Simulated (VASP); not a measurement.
# GePt2 (P-62m) in VASP: further runs, part 2 of 2

VASP 6.6.1. The steps go on from the part before.

**4. Relaxation of cell and atoms, PBE**

This run uses another cell than the first one, of 15.50 Å³/atom, 0.977 times its volume.

Input file INCAR:

```
  PREC = Accurate
  ENCUT = 600
  EDIFF = 1E-6
  ISMEAR = 0
  SIGMA = 0.1
  LREAL = False
  LASPH = True
  NELM = 100
  ALGO = Fast
  ISIF = 3
  LWAVE = False
  LCHARG = False
  GGA = PE
  IBRION = 2
  NSW = 90
  EDIFFG = -0.04
```

Input file KPOINTS:

```
regular mesh
0
Gamma
  3 3 6
```

Input file POSCAR:

```
GePt2
1.0
    6.7439870800      0.0000000000      0.0000000000
   -3.3719935400      5.8404641200      0.0000000000
    0.0000000000      0.0000000000      3.5409627000
Ge Pt
3 6
Direct
    0.6666666900      0.3333333400      0.0000000000
    0.3333333400      0.6666666900      0.0000000000
    0.0000000000      0.0000000000      0.5000000000
    0.6218124000      0.0000000000      0.5000000000
    0.3781876000      0.3781876000      0.5000000000
    0.0000000000      0.6218124000      0.5000000000
    0.0000000000      0.2830725000      0.0000000000
    0.7169275300      0.7169275300      0.0000000000
    0.2830725000      0.0000000000      0.0000000000
```

Potentials or basis: VASP PAW PBE potentials, release 64 (Ge_d, Pt).

Command:

```bash
$ cat potpaw_PBE.64/Ge_d/POTCAR potpaw_PBE.64/Pt/POTCAR > POTCAR
$ mpirun -np 1 vasp_std > vasp.out
```

OUTCAR:

```text
PREC = Accurate
   ENCUT = 600
   EDIFF = 1E-6
   ISMEAR = 0
   LREAL = False
   LASPH = True
   NELM = 100
   ISIF = 3
   GGA = PE
   IBRION = 2
   NSW = 90
   EDIFFG = -0.04

 ion  position               nearest neighbor table
   1  0.667  0.333  0.000-   7 2.44   9 2.44   8 2.44   6 2.76   6 2.76   4 2.76   4 2.76   5 2.76
                             5 2.76
   2  0.333  0.667  0.000-   9 2.44   7 2.44   8 2.44   4 2.76   4 2.76   6 2.76   6 2.76   5 2.76
                             5 2.76
   3  0.000  0.000  0.500-   5 2.55   6 2.55   4 2.55   8 2.60   8 2.60   7 2.60   7 2.60   9 2.60
                             9 2.60
   4  0.622  0.000  0.500-   3 2.55   2 2.76   2 2.76   1 2.76   1 2.76   9 2.89   9 2.89   8 2.90
                             8 2.90   7 2.90   7 2.90
   5  0.378  0.378  0.500-   3 2.55   2 2.76   2 2.76   1 2.76   1 2.76   8 2.89   8 2.89   9 2.90
                             9 2.90   7 2.90   7 2.90
   6  0.000  0.622  0.500-   3 2.55   1 2.76   1 2.76   2 2.76   2 2.76   7 2.89   7 2.89   8 2.90
                             8 2.90   9 2.90   9 2.90
   7  0.000  0.283  0.000-   1 2.44   2 2.44   3 2.60   3 2.60   6 2.89   6 2.89   4 2.90   4 2.90
                             5 2.90   5 2.90   8 3.31   9 3.31
   8  0.717  0.717  0.000-   1 2.44   2 2.44   3 2.60   3 2.60   5 2.89   5 2.89   4 2.90   4 2.90
                             6 2.90   6 2.90   7 3.31   9 3.31
   9  0.283  0.000  0.000-   2 2.44   1 2.44   3 2.60   3 2.60   4 2.89   4 2.89   5 2.90   6 2.90
                             5 2.90   6 2.90   8 3.31   7 3.31

  LATTYP: Found a hexagonal cell.
 ALAT       =     6.7439870800
 C/A-ratio  =     0.5250547870

  Lattice vectors:

 A1 = (   6.7439870800,   0.0000000000,   0.0000000000)
 A2 = (  -3.3719935400,   5.8404641200,   0.0000000000)
 A3 = (   0.0000000000,   0.0000000000,   3.5409627000)

Analysis of symmetry for initial positions (statically):
=====================================================================
 Subroutine PRICEL returns:
 Original cell was already a primitive cell.

 Routine SETGRP: Setting up the symmetry group for a
 hexagonal supercell.

 Subroutine GETGRP returns: Found 12 space group operations
 (whereof 12 operations were pure point group operations)
 out of a pool of 24 trial point group operations.

The static configuration has the point symmetry D_3h.

Analysis of symmetry for dynamics (positions and initial velocities):
=====================================================================
 Subroutine PRICEL returns:
 Original cell was already a primitive cell.

 Routine SETGRP: Setting up the symmetry group for a
 hexagonal supercell.

 Subroutine GETGRP returns: Found 12 space group operations
 (whereof 12 operations were pure point group operations)
 out of a pool of 24 trial point group operations.

The dynamic configuration has the point symmetry D_3h.

 Subroutine INISYM returns: Found 12 space group operations
 (whereof 12 operations are pure point group operations),
 and found     1 'primitive' translations

----------------------------------------------------------------------------------------

                                     Primitive cell

  volume of cell :     139.4715

  direct lattice vectors                    reciprocal lattice vectors
     6.743987080  0.000000000  0.000000000     0.148280237  0.085609635  0.000000000
    -3.371993540  5.840464120  0.000000000     0.000000000  0.171219269  0.000000000
     0.000000000  0.000000000  3.540962700     0.000000000  0.000000000  0.282409075

  length of vectors
     6.743987080  6.743987068  3.540962700     0.171219269  0.171219269  0.282409075
[... 59 lines left out ...]
  0.333333 -0.000000  0.333333     12.000000
  0.333333  0.333333  0.333333      4.000000
  0.000000  0.000000  0.500000      1.000000
  0.333333 -0.000000  0.500000      6.000000
  0.333333  0.333333  0.500000      2.000000
   k-points           NKPTS =     12   k-points in BZ     NKDIM =     12   number of bands    NBANDS=     61
   number of dos      NEDOS =    301   number of ions     NIONS =      9
   total plane-waves  NPLWV =  81648
   dimension x,y,z NGX =    54 NGY =   54 NGZ =   28
   dimension x,y,z NGXF=   108 NGYF=  108 NGZF=   56
   ions per type =               3   6
   NGX,Y,Z   is equivalent  to a cutoff of  13.31, 13.31, 13.15 a.u.
   NGXF,Y,Z  is equivalent  to a cutoff of  26.62, 26.62, 26.29 a.u.
 SYSTEM =  unknown system
   PREC   = accura    normal or accurate (medium, high low for compatibility)
   ISTART =      0    job   : 0-new  1-cont  2-samecut
   ICHARG =      2    charge: 1-file 2-atom 10-const
   ISPIN  =      1    spin polarized calculation?
   LNONCOLLINEAR =      F non collinear calculations
   LSORBIT =      F    spin-orbit coupling
   LASPH  =      T    aspherical Exc in radial PAW
   ENCUT  =  600.0 eV  44.10 Ry    6.64 a.u.  13.47 13.47  7.07*2*pi/ulx,y,z
   NELM   =    100;   NELMIN=  2; NELMDL= -5     # of ELM steps
   EDIFF  = 0.1E-05   stopping-criterion for ELM
   LREAL  =      F    real-space projection
   EDIFFG = -.4E-01   stopping-criterion for IOM
   NSW    =     90    number of steps for IOM
   IBRION =      2    ionic relax: 0-MD 1-quasi-New 2-CG
   NFREE  =      1    steps in history (QN), initial steepest desc. (CG)
   ISIF   =      3    stress and relaxation
   ISYM   =      2    0-nonsym 1-usesym 2-fastsym
   POTIM  = 0.5000    time-step for ionic-motion
   TEBEG  =    0.0;   TEEND  =   0.0 temperature during run
   PSTRESS=    0.0 pullay stress
   NELECT =     102.0000    total number of electrons
   NUPDOWN=      -1.0000    fix difference up-down
   EMIN   =  10.00;   EMAX   =-10.00  energy-range for DOS
   EFERMI =   0.00;   METHOD = LEGACY
   ISMEAR =     0;   SIGMA  =   0.10  broadening in eV -4-tet -1-fermi 0-gaus
   EFERMI_NEDOS =   21; number of points for ismear=-14 and -15
   IALGO  =     68    algorithm
   IMIX   =      4    mixing-type and parameters
     AMIX     =   0.40;   BMIX     =  1.00
     AMIX_MAG =   1.60;   BMIX_MAG =  1.00
  volume/ion in A,a.u.               =      15.50       104.58
  Fermi-wavevector in a.u.,A,eV,Ry     =   1.474958  2.787267 29.599501  2.175502
  Thomas-Fermi vector in A             =   2.589666
   LORBIT       =      0    0 simple, 1 ext, 2 COOP (PROOUT), +10 PAW based schemes
   GGA     = PE    functional components
   LHFCALC =     F    Hartree Fock is set to
   AEXX    =    0.0000 exact exchange contribution
   IVDW    =     0    specifies the selected vdW correction
   LEPSILON=     F    determine dielectric tensor
   LRPA    =     F    only Hartree local field effects (RPA)
 conjugate gradient relaxation of ions
 non-spin polarized calculation
 RMM-DIIS sequential band-by-band and
 Gauss-broadening in eV      SIGMA  =   0.10
  energy-cutoff  :      600.00
  volume of cell :      139.47
 maximum number of plane-waves:      4706
 NGX is ok and might be reduce to    54
   NGX = 27   NGY = 27   NGZ = 15

--------------------------------------- Ionic step        1  -------------------------------------------

 number of electron     102.0000025 magnetization

 Free energy of the ion-electron system (eV)
  ---------------------------------------------------
  ext. energy  EPLUGINS =         0.00000000
  ---------------------------------------------------
  free energy    TOTEN  =       -53.21866555 eV

  energy without entropy =      -53.20845899  energy(sigma->0) =      -53.21356227

 E-fermi :  10.2615     XC(G=0): -12.9341

 val. band max:        9.9307215894   @ k =   0.3333  -0.0000   0.0000
 cond. band min:      10.2717928611   @ k =   0.0000   0.0000   0.5000
 fundamental gap:      0.3410712717
 Fermi energy:        10.2615305978

 k-point     1 :       0.0000    0.0000    0.0000
  band No.  band energies     occupation
      1     -14.8195      2.00000
      2     -14.8093      2.00000
      3     -14.8093      2.00000
      4     -14.7875      2.00000
      5     -14.7875      2.00000
      6     -14.7650      2.00000
[... 879 lines left out ...]
  FREE ENERGIE OF THE ION-ELECTRON SYSTEM (eV)
  ---------------------------------------------------
  free  energy   TOTEN  =       -53.2698548115 eV

  energy  without entropy=      -53.2592201065  energy(sigma->0) =      -53.26453746

[... ionic steps 4 to 9 ...]

--------------------------------------- Ionic step       10  -------------------------------------------

 number of electron     101.9999990 magnetization

------------------------ aborting loop because EDIFF is reached ----------------------------------------
[... 81 lines left out ...]
--------------------------------------- Ionic step       12  -------------------------------------------

 number of electron     101.9999996 magnetization

 Free energy of the ion-electron system (eV)
  ---------------------------------------------------
  ext. energy  EPLUGINS =         0.00000000
  ---------------------------------------------------
  free energy    TOTEN  =       -53.28884825 eV

  energy without entropy =      -53.27871104  energy(sigma->0) =      -53.28377964

 E-fermi :   9.8459     XC(G=0): -12.8039

 val. band max:        9.5007084213   @ k =   0.3333  -0.0000   0.3333
 cond. band min:       9.8532421274   @ k =   0.0000   0.0000   0.5000
 fundamental gap:      0.3525337061
 Fermi energy:         9.8459019193

 k-point     1 :       0.0000    0.0000    0.0000
  band No.  band energies     occupation
      1     -15.1523      2.00000
      2     -15.1361      2.00000
      3     -15.1361      2.00000
      4     -15.1245      2.00000
      5     -15.1203      2.00000
      6     -15.1118      2.00000
[... 793 lines left out ...]
  FREE ENERGIE OF THE ION-ELECTRON SYSTEM (eV)
  ---------------------------------------------------
  free  energy   TOTEN  =       -53.2888482512 eV

  energy  without entropy=      -53.2787110383  energy(sigma->0) =      -53.28377964

 reached required accuracy - stopping structural energy minimisation
```

Wall time 10 min (1 thread of Intel Xeon 6975P-C (Granite Rapids), shared host); peak memory 0.35 GiB.

Results:

| Property | Result |
| --- | --- |
| Free energy | -53.2888 eV |
| Relaxed volume | 15.86 Å³/atom |
| Relaxed cell | a = 6.873 Å, b = 6.873 Å, c = 3.488 Å, α = 90.00°, β = 90.00°, γ = 120.00° |
| Space group after relaxing (to 0.05 Å) | P-62m (No. 189) |
| Energy gained by relaxing | 7.8 meV/atom |
| Ionic steps | 12 |
| Pressure after relaxing | -0.2 GPa |
| Largest force after relaxing | 0.026 eV/Å |
| Band gap on the k mesh | none (metal or under the smearing width) |

Forces on the atoms (eV/Å):
```
Ge   0.000  0.000  0.000
Ge   0.000  0.000  0.000
Ge   0.000  0.000  0.000
Pt   0.026  0.000  0.000
Pt  -0.013 -0.023  0.000
Pt  -0.013  0.023  0.000
Pt  -0.004  0.007  0.000
Pt  -0.004 -0.007  0.000
Pt   0.008  0.000  0.000
```

Step by step:
```tsv
step	energy change (eV)	largest force (eV/Å)	pressure (GPa)	volume (Å³)
1	0.0000	0.0457	4.84	139.47
2	0.1157	0.2306	-7.96	149.13
3	-0.0512	0.0893	-0.25	142.83
4	-0.0512	0.0876	-0.10	142.75
5	-0.0555	0.0809	-0.10	142.66
6	-0.0605	0.0697	-0.03	142.49
7	-0.0621	0.1148	0.21	142.13
8	-0.0629	0.0976	0.12	142.26
9	-0.0658	0.0792	-0.22	142.56
10	-0.0680	0.0543	-0.72	143.04
11	-0.0692	0.0428	-0.52	142.90
12	-0.0702	0.0260	-0.22	142.71
```

Final structure:
```
CELL_PARAMETERS angstrom
6.87337 0.00000 0.00000
-3.43668 5.95251 0.00000
0.00000 0.00000 3.48801
ATOMIC_POSITIONS crystal
Ge 0.66667 0.33333 0.00000
Ge 0.33333 0.66667 0.00000
Ge 0.00000 0.00000 0.50000
Pt 0.62664 0.00000 0.50000
Pt 0.37336 0.37336 0.50000
Pt 0.00000 0.62664 0.50000
Pt 0.00000 0.28937 0.00000
Pt 0.71063 0.71063 0.00000
Pt 0.28937 0.00000 0.00000
```

**5. The runs side by side**

| task | cell | k mesh | cutoff (eV) | gap on the mesh (eV) | pressure (GPa) | largest force (eV/Å) |
| --- | --- | --- | --- | --- | --- | --- |
| single point | P-62m, 15.86 Å³/atom | 6 × 6 × 12 | 520 | none | 0.0 | 0.01 |
| single point | P-62m, 15.84 Å³/atom | 3 × 3 × 6 | 520 | none | 0.0 | 0.02 |
| relaxation of cell and atoms | relaxed | 3 × 3 × 6 | 600 | none | -0.2 | 0.03 |

Alike in all rows: level PBE; potentials or basis VASP PAW PBE potentials, release 64 (Ge_d, Pt); no spin polarisation; smearing gaussian 0.1 eV.

Absolute energies hang on the potentials; compare differences alone.
